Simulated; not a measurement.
TiNCl:

```
Ti Cl N
1.0
     3.25800    0.00000    0.00000
     0.00000    3.93700    0.00000
     0.00000    0.00000    7.80300
Ti Cl N
2 2 2
Cartesian
  1.6290 0.0000 7.0227
  0.0000 1.9685 0.7803
  0.0000 0.0000 5.2280
  1.6290 1.9685 2.5750
  0.0000 0.0000 0.3901
  1.6290 1.9685 7.4128
```

Program: an electronic-structure code. Alike in all runs: task band structure; potentials or basis built-in PAW; no spin polarisation; cell as given; k mesh 8 × 7 × 4; cutoff (eV) 420; smearing fermi-dirac 0.05 eV.

**Question.** Order these runs on this cell by their pressure, lowest first.
A. level LDA
B. level PBEsol
C. level PBE

**Answer.** A (-5.1 GPa), B (-1.6 GPa), C (2.4 GPa).

Caveats: the PAW data sets come from PBE, with cores solved anew for the run's functional, which leaves a small shift of forces and pressure (some runs).

Timing: 3 timed runs behind this (inputs of 6 atoms) took 32 to 44 s of wall time each, on 2 threads of Intel Xeon at 2.5 GHz (Skylake/Cascade Lake). The hosts were shared with other jobs. The program was a development build.
